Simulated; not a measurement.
C in its lowest state found on the top face of a (001) slab of SiNi (Pmmn (No. 59)), 8 planes, outer planes Si (top) and Si (bottom); 1 a cell of 9.96 Å², its atoms last:

```yaml
crystal:
  lattice:
    - [3.05528, 0.00000, 0.00000]
    - [0.00000, 3.25831, 0.00000]
    - [0.00000, 0.00000, 26.94175]
  atoms:
    - { symbol: Si, position: [0.00000, 0.00000, 0.31550] }
    - { symbol: Ni, position: [0.50000, 0.50000, 0.34792] }
    - { symbol: Ni, position: [0.00000, 0.00000, 0.40305] }
    - { symbol: Si, position: [0.50000, 0.50000, 0.43547] }
    - { symbol: Si, position: [0.00000, 0.99924, 0.49058] }
    - { symbol: Ni, position: [0.50000, 0.49908, 0.52313] }
    - { symbol: Ni, position: [0.00000, 0.99906, 0.57746] }
    - { symbol: Si, position: [0.50000, 0.49873, 0.61216] }
    - { symbol: C, position: [0.50000, 0.99874, 0.63692] }
```

Computed with an electronic-structure code, DFT PBE, scalar-relativistic, plane waves, PAW. Cutoff 420 eV; k points 9×9×1 on the computed 9-atom cell (Γ-centred); Gaussian smearing, width 0.10 eV; no spin polarisation. A dipole correction removes the field between periodic images along c.

The clean top face has a work function of 4.55 eV. Adsorption changes the slab's dipole along +c by Δp = -0.0644 e·Å a cell (-0.31 D an adsorbate).

(1) What change of work function does the Helmholtz equation give?

(2) How does that compare with the calculation?

(3) What does the sign say about the electrons?

Results:

(1) A sheet of dipoles makes a step in an electron's potential energy of −e·Δp/(ε0·A), and e/ε0 = 180.95 eV·Å for Δp in e·Å: −180.95 × (-0.0644)/9.96 = +1.17 eV. This is the change of φ(top) − φ(bottom). If the bottom face is unmoved, φ(top) becomes 5.72 eV.

(2) φ(top) changes by +1.17 eV and φ(bottom) by 0.00 eV, so their difference changes by +1.17 eV. The bottom face hardly moves.

(3) The change of dipole points into the surface (negative end outward), so the work function rises. Electrons gather on the vacuum side. Δp also holds the adsorbate's own dipole and the moves of the surface atoms, so it isn't a charge transfer alone.

The reference crystal is a form of SiNi, which isn't its usual structure.

Wall-clock times, where recorded: PBE relaxation (3 runs, 8 to 9 atoms), 80 s to 3.3 min each on 2 threads of Arm Neoverse V2; PBE cell relaxation (4 atoms), 2.1 min on one thread of Arm Neoverse V2; PBE single point, 2.5 min on 4 threads (processor not recorded). Launch command of the longest: `dft run input.yaml --threads 2 --pin off --max-ram 5120MiB --backend cpu --events-out ev --progress --plain --runs-dir out`. Each time covers all that its run computed. Some hosts were shared, so the times are rough. The program was a development build.
